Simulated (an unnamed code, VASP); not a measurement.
# InAs in two plane-wave programs, part 2 of 5

Aim: how closely do two programs agree when they are given the same cell, functional and k mesh? Of the first pair: The structure shown is the end of the unnamed-code relaxation below.

VASP 6.6.1 and the unnamed code.

So far: Set-up; the unnamed code: relaxation, r2SCAN.

## 3. VASP: single point, r2SCAN, cell relaxed in part, pair 1

Level of this step: r2SCAN; plane waves and PAW (As, In_d) (VASP).

The same cell, functional, mesh and smearing now go to VASP, with its own data sets.

Lines of VASP's logs that name or quote its potential files are left out.

File INCAR:

```
SYSTEM = InAs
PREC = Accurate
ENCUT = 550
EDIFF = 1E-06
NELM = 120
ISMEAR = 0
SIGMA = 0.01
LREAL = .FALSE.
ALGO = Normal
METAGGA = R2SCAN
LASPH = .TRUE.
NBANDS = 15
LORBIT = 11
LWAVE = .FALSE.
LCHARG = .FALSE.
ISIF = 2
ISYM = 2
GGA_COMPAT = .FALSE.
EFERMI = MIDGAP
LMIXTAU = .TRUE.
KPAR = 2
```

File POSCAR:

```
InAs
1.0
   -0.0950360999      3.0507976410      3.0507976410
    3.0507976410     -0.0950360999      3.0507976410
    3.0507976410      3.0507976410     -0.0950360999
As In
1 1
Direct
    0.7476092402      0.7476092402      0.7476092402
    0.0023907598      0.0023907598      0.0023907598
```

File KPOINTS:

```
Points of the shifted mesh
1728
Reciprocal
 0.0416666667  0.0416666667  0.0416666667 1
 0.0416666667  0.0416666667  0.1250000000 1
 0.0416666667  0.0416666667  0.2083333333 1
 0.0416666667  0.0416666667  0.2916666667 1
 0.0416666667  0.0416666667  0.3750000000 1
 0.0416666667  0.0416666667  0.4583333333 1
 0.0416666667  0.0416666667  0.5416666667 1
 0.0416666667  0.0416666667  0.6250000000 1
 0.0416666667  0.0416666667  0.7083333333 1
 0.0416666667  0.0416666667  0.7916666667 1
 0.0416666667  0.0416666667  0.8750000000 1
 0.0416666667  0.0416666667  0.9583333333 1
 0.0416666667  0.1250000000  0.0416666667 1
 0.0416666667  0.1250000000  0.1250000000 1
 0.0416666667  0.1250000000  0.2083333333 1
 0.0416666667  0.1250000000  0.2916666667 1
 0.0416666667  0.1250000000  0.3750000000 1
 0.0416666667  0.1250000000  0.4583333333 1
 0.0416666667  0.1250000000  0.5416666667 1
 0.0416666667  0.1250000000  0.6250000000 1
 0.0416666667  0.1250000000  0.7083333333 1
 0.0416666667  0.1250000000  0.7916666667 1
 0.0416666667  0.1250000000  0.8750000000 1
 0.0416666667  0.1250000000  0.9583333333 1
 0.0416666667  0.2083333333  0.0416666667 1
 0.0416666667  0.2083333333  0.1250000000 1
 0.0416666667  0.2083333333  0.2083333333 1
 0.0416666667  0.2083333333  0.2916666667 1
 0.0416666667  0.2083333333  0.3750000000 1
 0.0416666667  0.2083333333  0.4583333333 1
 0.0416666667  0.2083333333  0.5416666667 1
 0.0416666667  0.2083333333  0.6250000000 1
 0.0416666667  0.2083333333  0.7083333333 1
 0.0416666667  0.2083333333  0.7916666667 1
 0.0416666667  0.2083333333  0.8750000000 1
 0.0416666667  0.2083333333  0.9583333333 1
 0.0416666667  0.2916666667  0.0416666667 1
 0.0416666667  0.2916666667  0.1250000000 1
 0.0416666667  0.2916666667  0.2083333333 1
 0.0416666667  0.2916666667  0.2916666667 1
 0.0416666667  0.2916666667  0.3750000000 1
 0.0416666667  0.2916666667  0.4583333333 1
 0.0416666667  0.2916666667  0.5416666667 1
 0.0416666667  0.2916666667  0.6250000000 1
 0.0416666667  0.2916666667  0.7083333333 1
 0.0416666667  0.2916666667  0.7916666667 1
 0.0416666667  0.2916666667  0.8750000000 1
 0.0416666667  0.2916666667  0.9583333333 1
 0.0416666667  0.3750000000  0.0416666667 1
 0.0416666667  0.3750000000  0.1250000000 1
 0.0416666667  0.3750000000  0.2083333333 1
 0.0416666667  0.3750000000  0.2916666667 1
 0.0416666667  0.3750000000  0.3750000000 1
 0.0416666667  0.3750000000  0.4583333333 1
 0.0416666667  0.3750000000  0.5416666667 1
 0.0416666667  0.3750000000  0.6250000000 1
 0.0416666667  0.3750000000  0.7083333333 1
 0.0416666667  0.3750000000  0.7916666667 1
 0.0416666667  0.3750000000  0.8750000000 1
 0.0416666667  0.3750000000  0.9583333333 1
 0.0416666667  0.4583333333  0.0416666667 1
 0.0416666667  0.4583333333  0.1250000000 1
 0.0416666667  0.4583333333  0.2083333333 1
 0.0416666667  0.4583333333  0.2916666667 1
 0.0416666667  0.4583333333  0.3750000000 1
 0.0416666667  0.4583333333  0.4583333333 1
 0.0416666667  0.4583333333  0.5416666667 1
 0.0416666667  0.4583333333  0.6250000000 1
 0.0416666667  0.4583333333  0.7083333333 1
 0.0416666667  0.4583333333  0.7916666667 1
 0.0416666667  0.4583333333  0.8750000000 1
 0.0416666667  0.4583333333  0.9583333333 1
 0.0416666667  0.5416666667  0.0416666667 1
 0.0416666667  0.5416666667  0.1250000000 1
 0.0416666667  0.5416666667  0.2083333333 1
 0.0416666667  0.5416666667  0.2916666667 1
 0.0416666667  0.5416666667  0.3750000000 1
 0.0416666667  0.5416666667  0.4583333333 1
 0.0416666667  0.5416666667  0.5416666667 1
 0.0416666667  0.5416666667  0.6250000000 1
 0.0416666667  0.5416666667  0.7083333333 1
 0.0416666667  0.5416666667  0.7916666667 1
 0.0416666667  0.5416666667  0.8750000000 1
 0.0416666667  0.5416666667  0.9583333333 1
 0.0416666667  0.6250000000  0.0416666667 1
 0.0416666667  0.6250000000  0.1250000000 1
 0.0416666667  0.6250000000  0.2083333333 1
 0.0416666667  0.6250000000  0.2916666667 1
 0.0416666667  0.6250000000  0.3750000000 1
 0.0416666667  0.6250000000  0.4583333333 1
 0.0416666667  0.6250000000  0.5416666667 1
 0.0416666667  0.6250000000  0.6250000000 1
 0.0416666667  0.6250000000  0.7083333333 1
 0.0416666667  0.6250000000  0.7916666667 1
 0.0416666667  0.6250000000  0.8750000000 1
 0.0416666667  0.6250000000  0.9583333333 1
 0.0416666667  0.7083333333  0.0416666667 1
 0.0416666667  0.7083333333  0.1250000000 1
 0.0416666667  0.7083333333  0.2083333333 1
 0.0416666667  0.7083333333  0.2916666667 1
 0.0416666667  0.7083333333  0.3750000000 1
 0.0416666667  0.7083333333  0.4583333333 1
 0.0416666667  0.7083333333  0.5416666667 1
 0.0416666667  0.7083333333  0.6250000000 1
 0.0416666667  0.7083333333  0.7083333333 1
 0.0416666667  0.7083333333  0.7916666667 1
 0.0416666667  0.7083333333  0.8750000000 1
 0.0416666667  0.7083333333  0.9583333333 1
 0.0416666667  0.7916666667  0.0416666667 1
 0.0416666667  0.7916666667  0.1250000000 1
 0.0416666667  0.7916666667  0.2083333333 1
 0.0416666667  0.7916666667  0.2916666667 1
[... 1390 lines left out ...]
 0.8750000000  0.4583333333  0.1250000000 1
 0.8750000000  0.4583333333  0.2083333333 1
 0.8750000000  0.4583333333  0.2916666667 1
 0.8750000000  0.4583333333  0.3750000000 1
 0.8750000000  0.4583333333  0.4583333333 1
 0.8750000000  0.4583333333  0.5416666667 1
 0.8750000000  0.4583333333  0.6250000000 1
 0.8750000000  0.4583333333  0.7083333333 1
 0.8750000000  0.4583333333  0.7916666667 1
 0.8750000000  0.4583333333  0.8750000000 1
 0.8750000000  0.4583333333  0.9583333333 1
 0.8750000000  0.5416666667  0.0416666667 1
 0.8750000000  0.5416666667  0.1250000000 1
 0.8750000000  0.5416666667  0.2083333333 1
 0.8750000000  0.5416666667  0.2916666667 1
 0.8750000000  0.5416666667  0.3750000000 1
 0.8750000000  0.5416666667  0.4583333333 1
 0.8750000000  0.5416666667  0.5416666667 1
 0.8750000000  0.5416666667  0.6250000000 1
 0.8750000000  0.5416666667  0.7083333333 1
 0.8750000000  0.5416666667  0.7916666667 1
 0.8750000000  0.5416666667  0.8750000000 1
 0.8750000000  0.5416666667  0.9583333333 1
 0.8750000000  0.6250000000  0.0416666667 1
 0.8750000000  0.6250000000  0.1250000000 1
 0.8750000000  0.6250000000  0.2083333333 1
 0.8750000000  0.6250000000  0.2916666667 1
 0.8750000000  0.6250000000  0.3750000000 1
 0.8750000000  0.6250000000  0.4583333333 1
 0.8750000000  0.6250000000  0.5416666667 1
 0.8750000000  0.6250000000  0.6250000000 1
 0.8750000000  0.6250000000  0.7083333333 1
 0.8750000000  0.6250000000  0.7916666667 1
 0.8750000000  0.6250000000  0.8750000000 1
 0.8750000000  0.6250000000  0.9583333333 1
 0.8750000000  0.7083333333  0.0416666667 1
 0.8750000000  0.7083333333  0.1250000000 1
 0.8750000000  0.7083333333  0.2083333333 1
 0.8750000000  0.7083333333  0.2916666667 1
 0.8750000000  0.7083333333  0.3750000000 1
 0.8750000000  0.7083333333  0.4583333333 1
 0.8750000000  0.7083333333  0.5416666667 1
 0.8750000000  0.7083333333  0.6250000000 1
 0.8750000000  0.7083333333  0.7083333333 1
 0.8750000000  0.7083333333  0.7916666667 1
 0.8750000000  0.7083333333  0.8750000000 1
 0.8750000000  0.7083333333  0.9583333333 1
 0.8750000000  0.7916666667  0.0416666667 1
 0.8750000000  0.7916666667  0.1250000000 1
 0.8750000000  0.7916666667  0.2083333333 1
 0.8750000000  0.7916666667  0.2916666667 1
 0.8750000000  0.7916666667  0.3750000000 1
 0.8750000000  0.7916666667  0.4583333333 1
 0.8750000000  0.7916666667  0.5416666667 1
 0.8750000000  0.7916666667  0.6250000000 1
 0.8750000000  0.7916666667  0.7083333333 1
 0.8750000000  0.7916666667  0.7916666667 1
 0.8750000000  0.7916666667  0.8750000000 1
 0.8750000000  0.7916666667  0.9583333333 1
 0.8750000000  0.8750000000  0.0416666667 1
 0.8750000000  0.8750000000  0.1250000000 1
 0.8750000000  0.8750000000  0.2083333333 1
 0.8750000000  0.8750000000  0.2916666667 1
 0.8750000000  0.8750000000  0.3750000000 1
 0.8750000000  0.8750000000  0.4583333333 1
 0.8750000000  0.8750000000  0.5416666667 1
 0.8750000000  0.8750000000  0.6250000000 1
 0.8750000000  0.8750000000  0.7083333333 1
 0.8750000000  0.8750000000  0.7916666667 1
 0.8750000000  0.8750000000  0.8750000000 1
 0.8750000000  0.8750000000  0.9583333333 1
 0.8750000000  0.9583333333  0.0416666667 1
 0.8750000000  0.9583333333  0.1250000000 1
 0.8750000000  0.9583333333  0.2083333333 1
 0.8750000000  0.9583333333  0.2916666667 1
 0.8750000000  0.9583333333  0.3750000000 1
 0.8750000000  0.9583333333  0.4583333333 1
 0.8750000000  0.9583333333  0.5416666667 1
 0.8750000000  0.9583333333  0.6250000000 1
 0.8750000000  0.9583333333  0.7083333333 1
 0.8750000000  0.9583333333  0.7916666667 1
 0.8750000000  0.9583333333  0.8750000000 1
 0.8750000000  0.9583333333  0.9583333333 1
 0.9583333333  0.0416666667  0.0416666667 1
 0.9583333333  0.0416666667  0.1250000000 1
 0.9583333333  0.0416666667  0.2083333333 1
 0.9583333333  0.0416666667  0.2916666667 1
 0.9583333333  0.0416666667  0.3750000000 1
 0.9583333333  0.0416666667  0.4583333333 1
 0.9583333333  0.0416666667  0.5416666667 1
 0.9583333333  0.0416666667  0.6250000000 1
 0.9583333333  0.0416666667  0.7083333333 1
 0.9583333333  0.0416666667  0.7916666667 1
 0.9583333333  0.0416666667  0.8750000000 1
 0.9583333333  0.0416666667  0.9583333333 1
 0.9583333333  0.1250000000  0.0416666667 1
 0.9583333333  0.1250000000  0.1250000000 1
 0.9583333333  0.1250000000  0.2083333333 1
 0.9583333333  0.1250000000  0.2916666667 1
 0.9583333333  0.1250000000  0.3750000000 1
 0.9583333333  0.1250000000  0.4583333333 1
 0.9583333333  0.1250000000  0.5416666667 1
 0.9583333333  0.1250000000  0.6250000000 1
 0.9583333333  0.1250000000  0.7083333333 1
 0.9583333333  0.1250000000  0.7916666667 1
 0.9583333333  0.1250000000  0.8750000000 1
 0.9583333333  0.1250000000  0.9583333333 1
 0.9583333333  0.2083333333  0.0416666667 1
 0.9583333333  0.2083333333  0.1250000000 1
 0.9583333333  0.2083333333  0.2083333333 1
 0.9583333333  0.2083333333  0.2916666667 1
 0.9583333333  0.2083333333  0.3750000000 1
 0.9583333333  0.2083333333  0.4583333333 1
 0.9583333333  0.2083333333  0.5416666667 1
 0.9583333333  0.2083333333  0.6250000000 1
 0.9583333333  0.2083333333  0.7083333333 1
 0.9583333333  0.2083333333  0.7916666667 1
 0.9583333333  0.2083333333  0.8750000000 1
 0.9583333333  0.2083333333  0.9583333333 1
 0.9583333333  0.2916666667  0.0416666667 1
 0.9583333333  0.2916666667  0.1250000000 1
 0.9583333333  0.2916666667  0.2083333333 1
 0.9583333333  0.2916666667  0.2916666667 1
 0.9583333333  0.2916666667  0.3750000000 1
 0.9583333333  0.2916666667  0.4583333333 1
 0.9583333333  0.2916666667  0.5416666667 1
 0.9583333333  0.2916666667  0.6250000000 1
 0.9583333333  0.2916666667  0.7083333333 1
 0.9583333333  0.2916666667  0.7916666667 1
 0.9583333333  0.2916666667  0.8750000000 1
 0.9583333333  0.2916666667  0.9583333333 1
 0.9583333333  0.3750000000  0.0416666667 1
 0.9583333333  0.3750000000  0.1250000000 1
 0.9583333333  0.3750000000  0.2083333333 1
 0.9583333333  0.3750000000  0.2916666667 1
 0.9583333333  0.3750000000  0.3750000000 1
 0.9583333333  0.3750000000  0.4583333333 1
 0.9583333333  0.3750000000  0.5416666667 1
 0.9583333333  0.3750000000  0.6250000000 1
 0.9583333333  0.3750000000  0.7083333333 1
 0.9583333333  0.3750000000  0.7916666667 1
 0.9583333333  0.3750000000  0.8750000000 1
 0.9583333333  0.3750000000  0.9583333333 1
 0.9583333333  0.4583333333  0.0416666667 1
 0.9583333333  0.4583333333  0.1250000000 1
 0.9583333333  0.4583333333  0.2083333333 1
 0.9583333333  0.4583333333  0.2916666667 1
 0.9583333333  0.4583333333  0.3750000000 1
 0.9583333333  0.4583333333  0.4583333333 1
 0.9583333333  0.4583333333  0.5416666667 1
 0.9583333333  0.4583333333  0.6250000000 1
 0.9583333333  0.4583333333  0.7083333333 1
 0.9583333333  0.4583333333  0.7916666667 1
 0.9583333333  0.4583333333  0.8750000000 1
 0.9583333333  0.4583333333  0.9583333333 1
 0.9583333333  0.5416666667  0.0416666667 1
 0.9583333333  0.5416666667  0.1250000000 1
 0.9583333333  0.5416666667  0.2083333333 1
 0.9583333333  0.5416666667  0.2916666667 1
 0.9583333333  0.5416666667  0.3750000000 1
 0.9583333333  0.5416666667  0.4583333333 1
 0.9583333333  0.5416666667  0.5416666667 1
 0.9583333333  0.5416666667  0.6250000000 1
 0.9583333333  0.5416666667  0.7083333333 1
 0.9583333333  0.5416666667  0.7916666667 1
 0.9583333333  0.5416666667  0.8750000000 1
 0.9583333333  0.5416666667  0.9583333333 1
 0.9583333333  0.6250000000  0.0416666667 1
 0.9583333333  0.6250000000  0.1250000000 1
 0.9583333333  0.6250000000  0.2083333333 1
 0.9583333333  0.6250000000  0.2916666667 1
 0.9583333333  0.6250000000  0.3750000000 1
 0.9583333333  0.6250000000  0.4583333333 1
 0.9583333333  0.6250000000  0.5416666667 1
 0.9583333333  0.6250000000  0.6250000000 1
 0.9583333333  0.6250000000  0.7083333333 1
 0.9583333333  0.6250000000  0.7916666667 1
 0.9583333333  0.6250000000  0.8750000000 1
 0.9583333333  0.6250000000  0.9583333333 1
 0.9583333333  0.7083333333  0.0416666667 1
 0.9583333333  0.7083333333  0.1250000000 1
 0.9583333333  0.7083333333  0.2083333333 1
 0.9583333333  0.7083333333  0.2916666667 1
 0.9583333333  0.7083333333  0.3750000000 1
 0.9583333333  0.7083333333  0.4583333333 1
 0.9583333333  0.7083333333  0.5416666667 1
 0.9583333333  0.7083333333  0.6250000000 1
 0.9583333333  0.7083333333  0.7083333333 1
 0.9583333333  0.7083333333  0.7916666667 1
 0.9583333333  0.7083333333  0.8750000000 1
 0.9583333333  0.7083333333  0.9583333333 1
 0.9583333333  0.7916666667  0.0416666667 1
 0.9583333333  0.7916666667  0.1250000000 1
 0.9583333333  0.7916666667  0.2083333333 1
 0.9583333333  0.7916666667  0.2916666667 1
 0.9583333333  0.7916666667  0.3750000000 1
 0.9583333333  0.7916666667  0.4583333333 1
 0.9583333333  0.7916666667  0.5416666667 1
 0.9583333333  0.7916666667  0.6250000000 1
 0.9583333333  0.7916666667  0.7083333333 1
 0.9583333333  0.7916666667  0.7916666667 1
 0.9583333333  0.7916666667  0.8750000000 1
 0.9583333333  0.7916666667  0.9583333333 1
 0.9583333333  0.8750000000  0.0416666667 1
 0.9583333333  0.8750000000  0.1250000000 1
 0.9583333333  0.8750000000  0.2083333333 1
 0.9583333333  0.8750000000  0.2916666667 1
 0.9583333333  0.8750000000  0.3750000000 1
 0.9583333333  0.8750000000  0.4583333333 1
 0.9583333333  0.8750000000  0.5416666667 1
 0.9583333333  0.8750000000  0.6250000000 1
 0.9583333333  0.8750000000  0.7083333333 1
 0.9583333333  0.8750000000  0.7916666667 1
 0.9583333333  0.8750000000  0.8750000000 1
 0.9583333333  0.8750000000  0.9583333333 1
 0.9583333333  0.9583333333  0.0416666667 1
 0.9583333333  0.9583333333  0.1250000000 1
 0.9583333333  0.9583333333  0.2083333333 1
 0.9583333333  0.9583333333  0.2916666667 1
 0.9583333333  0.9583333333  0.3750000000 1
 0.9583333333  0.9583333333  0.4583333333 1
 0.9583333333  0.9583333333  0.5416666667 1
 0.9583333333  0.9583333333  0.6250000000 1
 0.9583333333  0.9583333333  0.7083333333 1
 0.9583333333  0.9583333333  0.7916666667 1
 0.9583333333  0.9583333333  0.8750000000 1
 0.9583333333  0.9583333333  0.9583333333 1
```

Potentials, in the order of the species: As and In_d (PBE family, release 64).

Command:

```sh
> mpirun -np 2 vasp_std
```

The log of the run:

```text
[banner, memory and clock lines left out]
running    2 mpi-ranks, on    1 nodes
 distrk:  each k-point on    1 cores,    2 groups
 distr:  one band on    1 cores,    1 groups

 POSCAR found type information on POSCAR AsIn
 POSCAR found :  2 types and       2 ions
|                                                                             |
|               ----> ADVICE to this user running VASP <----                  |
|                                                                             |
|     You enforced a specific xc type in the INCAR file but a different       |
|     [... a line on the potential file left out ...]
|     I HOPE YOU KNOW WHAT YOU ARE DOING!                                     |
|                                                                             |

 LDA part: xc-table for (None), standard interpolation
 POSCAR, INCAR and KPOINTS ok, starting setup
 FFT: planning ... GRIDC
 FFT: planning ... GRID_SOFT
 FFT: planning ... GRID
 WAVECAR not read
 entering main loop
       N       E                     dE             d eps       ncg     rms          rms(c)
DAV:   1     0.853534866083E+02    0.85353E+02   -0.87675E+03 51995   0.135E+03
DAV:   2    -0.329728849589E+02   -0.11833E+03   -0.11385E+03 56054   0.316E+02
DAV:   3    -0.412105029776E+02   -0.82376E+01   -0.81835E+01 66603   0.836E+01
DAV:   4    -0.414344555303E+02   -0.22395E+00   -0.22388E+00 64901   0.153E+01
DAV:   5    -0.414450066426E+02   -0.10551E-01   -0.10551E-01 79119   0.274E+00    0.550E+00
DAV:   6    -0.380005473158E+02    0.34445E+01   -0.20115E+00 63278   0.311E+01    0.290E+00
DAV:   7    -0.379506346157E+02    0.49913E-01   -0.62142E-01 55403   0.107E+01    0.137E+00
DAV:   8    -0.380027371684E+02   -0.52103E-01   -0.38910E-01 51910   0.686E+00    0.108E+00
DAV:   9    -0.379676936188E+02    0.35044E-01   -0.24321E-02 66225   0.172E+00    0.872E-01
DAV:  10    -0.379718920021E+02   -0.41984E-02   -0.24866E-03 67294   0.566E-01    0.769E-01
DAV:  11    -0.380254769790E+02   -0.53585E-01   -0.37093E-02 52701   0.214E+00    0.173E-01
DAV:  12    -0.380267838269E+02   -0.13068E-02   -0.31736E-03 72623   0.525E-01    0.207E-01
DAV:  13    -0.380255814686E+02    0.12024E-02   -0.57821E-04 53233   0.255E-01    0.194E-01
DAV:  14    -0.380257267853E+02   -0.14532E-03   -0.27072E-04 61269   0.199E-01    0.688E-02
DAV:  15    -0.380269266411E+02   -0.11999E-02   -0.10127E-03 52764   0.310E-01    0.368E-02
DAV:  16    -0.380269120695E+02    0.14572E-04   -0.19958E-05 79280   0.402E-02    0.332E-02
DAV:  17    -0.380269178248E+02   -0.57554E-05   -0.84381E-07 40451   0.895E-03    0.363E-02
DAV:  18    -0.380269129350E+02    0.48899E-05   -0.44296E-05 60043   0.745E-02    0.153E-02
DAV:  19    -0.380269150138E+02   -0.20788E-05   -0.67663E-06 62081   0.186E-02    0.793E-03
DAV:  20    -0.380269151701E+02   -0.15630E-06   -0.17431E-07 36931   0.425E-03
   1 F= -.38026915E+02 E0= -.38026915E+02  d E =0.000000E+00
```

(Continued in part 3 of 5.)

[Lines on the potential files, build, host, timing and source positions are cut from VASP's logs without a mark.]

[Logs are printed without paths, hosts, clocks, repeated set-up lines and the standing remarks that a program may print on its own settings, such as how far it seeks lower states.]

[Hosts, paths, dates, database ids (printed as entryN), source tags and the programs' standing remarks are cut or masked in the printed files.]

[VASP runs that did not converge can be left out without a line of their own.]
